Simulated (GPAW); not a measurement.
# ErAs in GPAW: convergence with k mesh

Input of the first run (k mesh 2 × 2 × 2); the others differ in this setting and in those tied to it:

The input run.py:

```python
from ase.dft.bandgap import bandgap
from ase.io import read, write
from ase.units import GPa
from gpaw import GPAW, PW

atoms = read('POSCAR')
atoms.set_initial_magnetic_moments([3.0, 0.0])

calc = GPAW(mode=PW(800),
            xc='MGGA_X_R2SCAN+MGGA_C_R2SCAN',
            kpts={'size': (2, 2, 2), 'gamma': True},
            occupations={'name': 'fermi-dirac', 'width': 0.05},
            nbands=27,
            convergence={'density': 1e-05, 'energy': 1e-05},
            maxiter=100,
            txt='gpaw.txt')
atoms.calc = calc
energy = atoms.get_potential_energy()
forces = atoms.get_forces()
stress = atoms.get_stress()
calc.write('gs.gpw')
write('result.traj', atoms)
print(f'Energy: {energy:.6f} eV')
print('Forces (eV/A):')
print(forces.round(4))
print('Stress (GPa):', (stress / GPa).round(3))
print('Moments:', calc.get_magnetic_moments().round(3))
print('Fermi level:', round(calc.get_fermi_level(), 4), 'eV')
print(f'Gap: {bandgap(calc)[0]:.4f} eV, direct: {bandgap(calc, direct=True)[0]:.4f} eV')
```

File POSCAR:

```
ErAs
1.0
    0.0000000000      2.8660000000      2.8660000000
    2.8660000000      0.0000000000      2.8660000000
    2.8660000000      2.8660000000      0.0000000000
Er As
1 1
Direct
    0.0000000000      0.0000000000      0.0000000000
    0.5000000000      0.5000000000      0.5000000000
```

Potentials or basis: GPAW PAW data sets (gpaw-data 1.2.1), pw.

The run is started by

```console
$ OMP_NUM_THREADS=1 python run.py
```

Hardware: 1 thread of Arm Neoverse V1, on a shared host.

Question: The values tried are 2 × 2 × 2, 3 × 3 × 3, 4 × 4 × 4, 5 × 5 × 5, 6 × 6 × 6, 7 × 7 × 7, 9 × 9 × 9, loosest first. From which on does the pressure stay within 0.1 GPa of the tightest run that finished?

Answer: From 6 × 6 × 6 on.

```tsv
k mesh	energy less the tightest run, at zero smearing (meV/atom)	pressure (GPa)	largest site moment (μB)	SCF cycles	CPU time (s)	peak memory (GiB)
2 × 2 × 2	446.81	3.84	2.63	24	90	1
3 × 3 × 3	42.23	4.29	2.64	16	74	1
4 × 4 × 4	8.60	3.49	2.68	18	140	1
5 × 5 × 5	2.63	3.26	2.68	17	170	1
6 × 6 × 6	0.60	3.16	2.69	17	260	1
7 × 7 × 7	-1.25	3.14	2.68	18	340	1
9 × 9 × 9	0.00	3.08	2.69	18	550	1.1
```

Against the tightest run, the largest site moment stays within 0.02 μB from 4 × 4 × 4 on. Not settled before the last step: the energy (to 1 meV/atom). Meshes of other sizes hit other points, so gaps and Fermi surfaces needn't settle smoothly. The tightest run that finished is the yardstick and may itself not be fully converged.

Caveat, for the tightest run too: one-centre terms of the f shell are cut off; the magnetic or orbital state may not be the lowest; the PAW data sets were made with another functional, which shifts forces and pressure a little; spin-orbit coupling is left out, which moves the levels of the heavy elements; without U or exact exchange the f levels are misplaced, which can close gaps and shift moments and volumes. The state reached can hang on the start; a lower one may exist.
